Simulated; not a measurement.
Crystal: LuN.

```
CELL_PARAMETERS angstrom
0.00000 2.38300 2.38300
2.38300 0.00000 2.38300
2.38300 2.38300 0.00000
ATOMIC_POSITIONS crystal
Lu 0.00000 0.00000 0.00000
N 0.50000 0.50000 0.50000
```

```yaml
Program: an electronic-structure code
Task: single point
Functional: PBE
Potentials_or_basis: all-electron LAPW, scalar-relativistic
Cutoff: 307 eV (chosen from the basis error)
Basis_error_allowed: 0.001 eV/atom
k_mesh: 10 × 10 × 10
Occupations: fermi-dirac, width 0.05 eV
Spin: no spin polarisation
```

On this cell: pressure -0.4 GPa; largest force zero by symmetry; band gap on the k mesh none (metal or under the smearing width).

The same run follows on a disturbed copy (atoms moved at random, drawn with an rms of 0.05 Å):

```
CELL_PARAMETERS angstrom
0.00000 2.38300 2.38300
2.38300 0.00000 2.38300
2.38300 2.38300 0.00000
ATOMIC_POSITIONS crystal
Lu 0.98868 0.99283 0.00658
N 0.50638 0.50936 0.48642
```

What changes?

The energy (extrapolated to zero smearing) moves by +3.8 meV/atom; pressure -0.1 GPa; largest force 0.208 eV/Å; band gap on the k mesh none (metal or under the smearing width).

Forces in eV/Å, atoms in the order of the input:
```
Lu  -0.018 -0.012  0.206
N    0.018  0.012 -0.206
```

Stress tensor (GPa, compression positive):
```
-0.61  0.00  0.02
 0.00 -0.62  0.01
 0.02  0.01  0.98
```

Cost: of two timed runs behind this (PBE single point; inputs of 2 atoms), the shorter needed 21 s of wall time and the longer 5.4 min, on one thread of AMD EPYC 7R43 (Zen 3). Launch command: `dft run input.yaml --threads 1 --pin off --max-ram 3072MiB --backend cpu --events-out ev --progress --plain --runs-dir out`. The hosts were shared with other jobs. The program was a development build.
